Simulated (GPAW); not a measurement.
# ZrC (Fm-3m) in GPAW: further runs

The runs below take ZrC through relaxation of cell and atoms, with revPBE, BLYP.

All numbers are computed with GPAW 26.7.0; they aren't measurements. Logs are shortened: lines on timing, memory, paths and dates and some standing lists are left out, and cuts for length are marked. The log counts tension as positive stress, the text compression.

## 1. Starting point

The structure is cubic, space group Fm-3m (No. 225). The conventional cell has a = 4.730 Å, b = 4.730 Å, c = 4.730 Å, α = 90.00°, β = 90.00°, γ = 90.00°. Around Zr (site symmetry m-3m) lie 6 C at 2.37 Å. Around C (site symmetry m-3m) lie 6 Zr at 2.37 Å.

## 2. Relaxation of cell and atoms, revPBE, target pressure 1 GPa, at which the enthalpy is minimised

The input, run.py:

```python
from ase.filters import FrechetCellFilter
from ase.io import read, write
from ase.optimize import BFGS
from ase.units import GPa
from gpaw import GPAW, PW

atoms = read('POSCAR')

calc = GPAW(mode=PW(800),
            xc='revPBE',
            kpts={'size': (10, 10, 10), 'gamma': True},
            occupations={'name': 'fermi-dirac', 'width': 0.05},
            nbands=18,
            convergence={'density': 1e-05, 'forces': 0.0001},
            maxiter=150,
            txt='gpaw.txt')
atoms.calc = calc
opt = BFGS(FrechetCellFilter(atoms, scalar_pressure=1 * GPa), trajectory='relax.traj', logfile='-')
done = opt.run(fmax=0.02, steps=100)
calc.write('gs.gpw')
write('result.traj', atoms)
print('Converged:', done)
print('Cell:', atoms.cell.cellpar().round(4))
print('Volume:', round(atoms.get_volume(), 4))
print(atoms.get_scaled_positions().round(5))
```

The input, POSCAR:

```
ZrC
1.0
    0.0000000000      2.3650000000      2.3650000000
    2.3650000000      0.0000000000      2.3650000000
    2.3650000000      2.3650000000      0.0000000000
Zr C
1 1
Direct
    0.5000000000      0.5000000000      0.5000000000
    0.0000000000      0.0000000000      0.0000000000
```

Potentials or basis: the program's PAW data sets (release 1.2.1) made for this functional, pw.

Started as:

```
OMP_NUM_THREADS=1 python run.py
```

gpaw.txt:

```text
__  _  _
 | _ |_)|_||  |
 |__||  | ||/\| - 26.7.0

Input parameters:
  mode=PW(ecut=800.0),
  convergence={'density': 1e-05, 'forces': 0.0001},
  kpts=MonkhorstPack(size=(10, 10, 10), gamma=True),
  maxiter=150,
  nbands=18,
  occupations=Occupations(name='fermi-dirac', width=0.05),
  xc=XC(name='revPBE')

Diagonalizing LCAO Hamiltonian
Converting LCAO to pw mode

               Zr

       C

Atoms  # Å, Bohr magnetons
|   | symbol |        x |        y |        z |    initial magnetic moments |
|---|--------|----------|----------|----------|-----------------------------|
| 0 |     Zr | 2.365000 | 2.365000 | 2.365000 | ( 0.0000,  0.0000,  0.0000) |
| 1 |      C | 0.000000 | 0.000000 | 0.000000 | ( 0.0000,  0.0000,  0.0000) |

Unit cell  # Å
| periodic |        x |        y |        z |  lengths |    angles |
|----------|----------|----------|----------|----------|-----------|
|      yes | 0.000000 | 2.365000 | 2.365000 | 3.344615 | 60.000000 |
|      yes | 2.365000 | 0.000000 | 2.365000 | 3.344615 | 60.000000 |
|      yes | 2.365000 | 2.365000 | 0.000000 | 3.344615 | 60.000000 |

Number of symmetries: 48
Symmetry operations  # r_c * U_cc + t_c -> r_c
|    | kind |            matrix            |
|----|------|------------------------------|
|  0 |  σ   |  1, 0, 0,  1, 0,-1,  1,-1, 0 |
|  1 |  C2  |  1, 0, 0,  1,-1, 0,  1, 0,-1 |
|  2 |  E   |  1, 0, 0,  0, 1, 0,  0, 0, 1 |
|  3 |  σ   |  1, 0, 0,  0, 0, 1,  0, 1, 0 |
|  4 |  C4  |  1, 0,-1,  1, 0, 0,  1,-1, 0 |
|  5 |  S6  |  1, 0,-1,  1,-1, 0,  1, 0, 0 |
|  6 |  σ   |  1, 0,-1,  0, 1,-1,  0, 0,-1 |
|  7 |  C3  |  1, 0,-1,  0, 0,-1,  0, 1,-1 |
|  8 |  S6  |  1,-1, 0,  1, 0, 0,  1, 0,-1 |
[... 224 lines left out ...]
No gap
No difference between direct/indirect transitions

Stress tensor  # eV/Ang^3
|        x |         y |         z |
|----------|-----------|-----------|
| 0.007837 |  0.000000 |  0.000000 |
| 0.000000 |  0.007837 | -0.000000 |
| 0.000000 | -0.000000 |  0.007837 |

Forces  # eV/Ang
|        x |        y |        z |
|----------|----------|----------|
| -0.00000 |  0.00000 | -0.00000 |  # Zr   0
| -0.00000 | -0.00000 |  0.00000 |  # C    1

Interpolating wave functions to new cell

               Zr

       C

Atoms  # Å, Bohr magnetons
|   | symbol |         x |         y |        z |    initial magnetic moments |
|---|--------|-----------|-----------|----------|-----------------------------|
| 0 |     Zr |  2.361856 |  2.361856 | 2.361856 | ( 0.0000,  0.0000,  0.0000) |
| 1 |      C | -0.000000 | -0.000000 | 0.000000 | ( 0.0000,  0.0000,  0.0000) |

Unit cell  # Å
| periodic |        x |        y |        z |  lengths |    angles |
|----------|----------|----------|----------|----------|-----------|
|      yes | 0.000000 | 2.361856 | 2.361856 | 3.340169 | 60.000000 |
|      yes | 2.361856 | 0.000000 | 2.361856 | 3.340169 | 60.000000 |
|      yes | 2.361856 | 2.361856 | 0.000000 | 3.340169 | 60.000000 |

Number of symmetries: 48
Symmetry operations  # r_c * U_cc + t_c -> r_c
|    | kind |            matrix            |
|----|------|------------------------------|
|  0 |  σ   |  1, 0, 0,  1, 0,-1,  1,-1, 0 |
|  1 |  C2  |  1, 0, 0,  1,-1, 0,  1, 0,-1 |
|  2 |  E   |  1, 0, 0,  0, 1, 0,  0, 0, 1 |
|  3 |  σ   |  1, 0, 0,  0, 0, 1,  0, 1, 0 |
|  4 |  C4  |  1, 0,-1,  1, 0, 0,  1,-1, 0 |
|  5 |  S6  |  1, 0,-1,  1,-1, 0,  1, 0, 0 |
|  6 |  σ   |  1, 0,-1,  0, 1,-1,  0, 0,-1 |
|  7 |  C3  |  1, 0,-1,  0, 0,-1,  0, 1,-1 |
|  8 |  S6  |  1,-1, 0,  1, 0, 0,  1, 0,-1 |
[... 173 lines left out ...]
SCF iterations
|iter     | |      energy | eigst |  dens |force |
|---------|-|-------------|-------|-------|------|
|iter:   1| |  -17.661780 | -2.58 |       |      |
|iter:   2| |  -17.661721 | -4.88 | -2.73 |      |
|iter:   3| |  -17.661425c| -4.56 | -2.76 |      |
|iter:   4| |  -17.661435c| -6.00 | -3.61 |      |
|iter:   5| |  -17.661441c| -6.37 | -4.01 |      |
|iter:   6| |  -17.661440c| -7.52c| -4.19 |      |
|iter:   7| |  -17.661440c| -8.24c| -5.17c|      |
|iter:   8| |  -17.661440c| -8.48c| -5.56c|-24.51c|

Converged in 8 steps
Energy contributions relative to reference atoms: (reference = -98927.692232)
[... 38 lines left out ...]
Stress tensor  # eV/Ang^3
|        x |        y |        z |
|----------|----------|----------|
| 0.002535 | 0.000000 | 0.000000 |
| 0.000000 | 0.002535 | 0.000000 |
| 0.000000 | 0.000000 | 0.002535 |

Forces  # eV/Ang
|        x |       y |        z |
|----------|---------|----------|
|  0.00000 | 0.00000 | -0.00000 |  # Zr   0
| -0.00000 | 0.00000 |  0.00000 |  # C    1

Interpolating wave functions to new cell

               Zr

       C

Atoms  # Å, Bohr magnetons
|   | symbol |         x |        y |         z |    initial magnetic moments |
|---|--------|-----------|----------|-----------|-----------------------------|
| 0 |     Zr |  2.356716 | 2.356716 |  2.356716 | ( 0.0000,  0.0000,  0.0000) |
| 1 |      C | -0.000000 | 0.000000 | -0.000000 | ( 0.0000,  0.0000,  0.0000) |

Unit cell  # Å
| periodic |        x |         y |         z |  lengths |    angles |
|----------|----------|-----------|-----------|----------|-----------|
|      yes | 0.000000 |  2.356716 |  2.356716 | 3.332899 | 60.000000 |
|      yes | 2.356716 | -0.000000 |  2.356716 | 3.332899 | 60.000000 |
|      yes | 2.356716 |  2.356716 | -0.000000 | 3.332899 | 60.000000 |

Number of symmetries: 48
Symmetry operations  # r_c * U_cc + t_c -> r_c
|    | kind |            matrix            |
|----|------|------------------------------|
|  0 |  σ   |  1, 0, 0,  1, 0,-1,  1,-1, 0 |
|  1 |  C2  |  1, 0, 0,  1,-1, 0,  1, 0,-1 |
|  2 |  E   |  1, 0, 0,  0, 1, 0,  0, 0, 1 |
|  3 |  σ   |  1, 0, 0,  0, 0, 1,  0, 1, 0 |
|  4 |  C4  |  1, 0,-1,  1, 0, 0,  1,-1, 0 |
|  5 |  S6  |  1, 0,-1,  1,-1, 0,  1, 0, 0 |
|  6 |  σ   |  1, 0,-1,  0, 1,-1,  0, 0,-1 |
|  7 |  C3  |  1, 0,-1,  0, 0,-1,  0, 1,-1 |
|  8 |  S6  |  1,-1, 0,  1, 0, 0,  1, 0,-1 |
[... 222 lines left out ...]
No gap
No difference between direct/indirect transitions

Stress tensor  # eV/Ang^3
|         x |         y |         z |
|-----------|-----------|-----------|
| -0.006339 |  0.000000 |  0.000000 |
|  0.000000 | -0.006339 | -0.000000 |
|  0.000000 | -0.000000 | -0.006339 |

Forces  # eV/Ang
|        x |        y |        z |
|----------|----------|----------|
|  0.00000 | -0.00000 | -0.00000 |  # Zr   0
| -0.00000 |  0.00000 |  0.00000 |  # C    1

# Writing to gs.gpw (mode='')
```

Wall time 71 s (1 thread of Arm Neoverse V1, shared host); peak memory 0.23 GiB.

What came out:

```yaml
Free_energy: -17.6622 eV
Relaxed_volume: 13.09 Å³/atom
Relaxed_cell: a = 3.333 Å, b = 3.333 Å, c = 3.333 Å, α = 60.00°, β = 60.00°, γ = 60.00°
Space_group_after_relaxing_to_0.05_Å: Fm-3m (No. 225)
Energy_change_on_relaxing_the_enthalpy_is_what_falls: +0.0 meV/atom
Ionic_steps: 3
Pressure_after_relaxing: 1.0 GPa
Band_gap_on_the_k_mesh: none (metal or under the smearing width)
```

Final structure:
```yaml
crystal:
  lattice:
    - [0.00000, 2.35672, 2.35672]
    - [2.35672, 0.00000, 2.35672]
    - [2.35672, 2.35672, 0.00000]
  atoms:
    - { symbol: Zr, position: [0.50000, 0.50000, 0.50000] }
    - { symbol: C, position: [0.00000, 0.00000, 0.00000] }
```

Levels at points of the mesh, in eV from the Fermi level:
```tsv
k point	band 5	band 6	band 7	band 8	band 9	band 10	band 11	band 12
(0.00, 0.00, 0.00)	-11.33	0.92	0.92	0.92	1.09	1.09	1.09	2.77
(0.50, 0.50, 0.00)	-10.15	-2.10	-1.73	0.04	0.04	4.38	5.59	5.59
(0.50, 0.50, 0.50)	-8.32	-5.26	-2.90	-2.90	4.44	4.44	5.27	6.48
```

Caveat: the real-space grid changes only in steps as the cell moves.

## 3. Relaxation of cell and atoms, BLYP

The input, run.py:

```python
from ase.filters import FrechetCellFilter
from ase.io import read, write
from ase.optimize import LBFGS
from gpaw import GPAW, PW, setup_paths

setup_paths.insert(0, '.')

atoms = read('ZrC.xyz')

calc = GPAW(mode=PW(800),
            xc='BLYP',
            kpts={'size': (10, 10, 10), 'gamma': True},
            occupations={'name': 'fermi-dirac', 'width': 0.05},
            nbands=18,
            convergence={'density': 1e-05, 'forces': 0.0001},
            eigensolver='davidson',
            maxiter=150,
            txt='gpaw.txt')
atoms.calc = calc
opt = LBFGS(FrechetCellFilter(atoms), trajectory='relax.traj', logfile='-')
done = opt.run(fmax=0.01, steps=40)
calc.write('gs.gpw')
write('result.traj', atoms)
print('Converged:', done)
print('Cell:', atoms.cell.cellpar().round(4))
print('Volume:', round(atoms.get_volume(), 4))
print(atoms.get_scaled_positions().round(5))
```

The input, ZrC.xyz:

```xyz
2
Lattice="0.0000000000 2.3650000000 2.3650000000 2.3650000000 0.0000000000 2.3650000000 2.3650000000 2.3650000000 0.0000000000" Properties=species:S:1:pos:R:3 pbc="T T T"
Zr     2.3650000000      2.3650000000      2.3650000000
C      0.0000000000      0.0000000000      0.0000000000
```

Potentials or basis: PAW data sets generated in the run's folder for this functional, pw.

Started as:

```
gpaw-setup -f BLYP C Zr
OMP_NUM_THREADS=1 python run.py
```

gpaw.txt:

```text
__  _  _
 | _ |_)|_||  |
 |__||  | ||/\| - 26.7.0

Input parameters:
  mode=PW(ecut=800.0),
  convergence={'density': 1e-05, 'forces': 0.0001},
  eigensolver=Davidson(niter=2),
  kpts=MonkhorstPack(size=(10, 10, 10), gamma=True),
  maxiter=150,
  nbands=18,
  occupations=Occupations(name='fermi-dirac', width=0.05),
  xc=XC(name='BLYP')

Diagonalizing LCAO Hamiltonian
Converting LCAO to pw mode

               Zr

       C

Atoms  # Å, Bohr magnetons
|   | symbol |        x |        y |        z |    initial magnetic moments |
|---|--------|----------|----------|----------|-----------------------------|
| 0 |     Zr | 2.365000 | 2.365000 | 2.365000 | ( 0.0000,  0.0000,  0.0000) |
| 1 |      C | 0.000000 | 0.000000 | 0.000000 | ( 0.0000,  0.0000,  0.0000) |

Unit cell  # Å
| periodic |        x |        y |        z |  lengths |    angles |
|----------|----------|----------|----------|----------|-----------|
|      yes | 0.000000 | 2.365000 | 2.365000 | 3.344615 | 60.000000 |
|      yes | 2.365000 | 0.000000 | 2.365000 | 3.344615 | 60.000000 |
|      yes | 2.365000 | 2.365000 | 0.000000 | 3.344615 | 60.000000 |

Number of symmetries: 48
Symmetry operations  # r_c * U_cc + t_c -> r_c
|    | kind |            matrix            |
|----|------|------------------------------|
|  0 |  σ   |  1, 0, 0,  1, 0,-1,  1,-1, 0 |
|  1 |  C2  |  1, 0, 0,  1,-1, 0,  1, 0,-1 |
|  2 |  E   |  1, 0, 0,  0, 1, 0,  0, 0, 1 |
|  3 |  σ   |  1, 0, 0,  0, 0, 1,  0, 1, 0 |
|  4 |  C4  |  1, 0,-1,  1, 0, 0,  1,-1, 0 |
|  5 |  S6  |  1, 0,-1,  1,-1, 0,  1, 0, 0 |
|  6 |  σ   |  1, 0,-1,  0, 1,-1,  0, 0,-1 |
|  7 |  C3  |  1, 0,-1,  0, 0,-1,  0, 1,-1 |
|  8 |  S6  |  1,-1, 0,  1, 0, 0,  1, 0,-1 |
[... 173 lines left out ...]
SCF iterations
|iter     | |      energy | eigst |  dens |force |
|---------|-|-------------|-------|-------|------|
|iter:   1| |  -18.817713 | -0.06 |       |      |
|iter:   2| |  -18.054873 | -1.29 | -0.76 |      |
|iter:   3| |  -16.575063 | -1.03 | -0.83 |      |
[... 90 lines left out ...]
|  5 |  S6  |  1, 0,-1,  1,-1, 0,  1, 0, 0 |
|  6 |  σ   |  1, 0,-1,  0, 1,-1,  0, 0,-1 |
|  7 |  C3  |  1, 0,-1,  0, 0,-1,  0, 1,-1 |
|  8 |  S6  |  1,-1, 0,  1, 0, 0,  1, 0,-1 |
[... 173 lines left out ...]
SCF iterations
|iter     | |      energy | eigst |  dens |force |
|---------|-|-------------|-------|-------|------|
|iter:   1| |  -16.595904 |       |       |      |
|iter:   2| |  -16.595843 | -4.35 | -2.67 |      |
|iter:   3| |  -16.595511c| -3.95 | -2.69 |      |
|iter:   4| |  -16.595422c| -5.16 | -3.09 |      |
|iter:   5| |  -16.595429c| -6.42 | -3.60 |      |
|iter:   6| |  -16.595432c| -6.65 | -3.76 |      |
|iter:   7| |  -16.595432c| -7.82c| -4.91 |      |
|iter:   8| |  -16.595432c| -8.60c| -5.28c|      |
|iter:   9| |  -16.595432c| -9.59c| -6.34c|-24.65c|

Converged in 9 steps
Energy contributions relative to reference atoms: (reference = -98936.545941)
[... 38 lines left out ...]
Stress tensor  # eV/Ang^3
|         x |         y |         z |
|-----------|-----------|-----------|
| -0.010263 |  0.000000 | -0.000000 |
|  0.000000 | -0.010263 |  0.000000 |
| -0.000000 |  0.000000 | -0.010263 |

Forces  # eV/Ang
|        x |       y |       z |
|----------|---------|---------|
| -0.00000 | 0.00000 | 0.00000 |  # Zr   0
|  0.00000 | 0.00000 | 0.00000 |  # C    1

Interpolating wave functions to new cell

               Zr

       C

Atoms  # Å, Bohr magnetons
|   | symbol |        x |        y |         z |    initial magnetic moments |
|---|--------|----------|----------|-----------|-----------------------------|
| 0 |     Zr | 2.374818 | 2.374818 |  2.374818 | ( 0.0000,  0.0000,  0.0000) |
| 1 |      C | 0.000000 | 0.000000 | -0.000000 | ( 0.0000,  0.0000,  0.0000) |

Unit cell  # Å
| periodic |        x |         y |        z |  lengths |    angles |
|----------|----------|-----------|----------|----------|-----------|
|      yes | 0.000000 |  2.374818 | 2.374818 | 3.358500 | 60.000000 |
|      yes | 2.374818 | -0.000000 | 2.374818 | 3.358500 | 60.000000 |
|      yes | 2.374818 |  2.374818 | 0.000000 | 3.358500 | 60.000000 |

Number of symmetries: 48
Symmetry operations  # r_c * U_cc + t_c -> r_c
|    | kind |            matrix            |
|----|------|------------------------------|
|  0 |  σ   |  1, 0, 0,  1, 0,-1,  1,-1, 0 |
|  1 |  C2  |  1, 0, 0,  1,-1, 0,  1, 0,-1 |
|  2 |  E   |  1, 0, 0,  0, 1, 0,  0, 0, 1 |
|  3 |  σ   |  1, 0, 0,  0, 0, 1,  0, 1, 0 |
|  4 |  C4  |  1, 0,-1,  1, 0, 0,  1,-1, 0 |
|  5 |  S6  |  1, 0,-1,  1,-1, 0,  1, 0, 0 |
|  6 |  σ   |  1, 0,-1,  0, 1,-1,  0, 0,-1 |
|  7 |  C3  |  1, 0,-1,  0, 0,-1,  0, 1,-1 |
|  8 |  S6  |  1,-1, 0,  1, 0, 0,  1, 0,-1 |
[... 173 lines left out ...]
SCF iterations
|iter     | |      energy | eigst |  dens |force |
|---------|-|-------------|-------|-------|------|
|iter:   1| |  -16.598002 |       |       |      |
|iter:   2| |  -16.597835 | -3.92 | -2.46 |      |
|iter:   3| |  -16.596922c| -3.53 | -2.47 |      |
|iter:   4| |  -16.596692c| -4.77 | -2.88 |      |
|iter:   5| |  -16.596714c| -6.00 | -3.40 |      |
|iter:   6| |  -16.596721c| -6.25 | -3.55 |      |
|iter:   7| |  -16.596721c| -7.43c| -4.70 |      |
|iter:   8| |  -16.596721c| -8.20c| -5.06c|      |
|iter:   9| |  -16.596721c| -9.17c| -6.13c|-24.04c|

Converged in 9 steps
Energy contributions relative to reference atoms: (reference = -98936.545941)
[... 38 lines left out ...]
Stress tensor  # eV/Ang^3
|         x |         y |         z |
|-----------|-----------|-----------|
| -0.000128 | -0.000000 | -0.000000 |
| -0.000000 | -0.000128 | -0.000000 |
| -0.000000 | -0.000000 | -0.000128 |

Forces  # eV/Ang
|       x |       y |        z |
|---------|---------|----------|
| 0.00000 | 0.00000 |  0.00000 |  # Zr   0
| 0.00000 | 0.00000 | -0.00000 |  # C    1

# Writing to gs.gpw (mode='')
```

It took 71 s on 1 thread of Arm Neoverse V1, shared host; peak memory 0.23 GiB.

What came out:

| Property | Result |
| --- | --- |
| Free energy | -16.5980 eV |
| Relaxed volume | 13.39 Å³/atom |
| Relaxed cell | a = 3.358 Å, b = 3.358 Å, c = 3.358 Å, α = 60.00°, β = 60.00°, γ = 60.00° |
| Space group after relaxing (to 0.05 Å) | Fm-3m (No. 225) |
| Energy gained by relaxing | 1.6 meV/atom |
| Ionic steps | 3 |
| Pressure after relaxing | 0.0 GPa |
| Band gap on the k mesh | none (metal or under the smearing width) |

Step by step:
```tsv
step	energy change (eV)	largest force (eV/Å)	pressure (GPa)	volume (Å³)
1	0.0000	0.0000	2.66	26.46
2	-0.0018	0.0000	1.64	26.58
3	-0.0031	0.0000	0.02	26.79
```

Final structure:
```xyz
2
Lattice="0.0000 2.3748 2.3748 2.3748 0.0000 2.3748 2.3748 2.3748 0.0000" Properties=species:S:1:pos:R:3 pbc="T T T"
Zr    2.3748    2.3748    2.3748
C     0.0000    0.0000    0.0000
```

Caveat: the real-space grid changes only in steps as the cell moves.
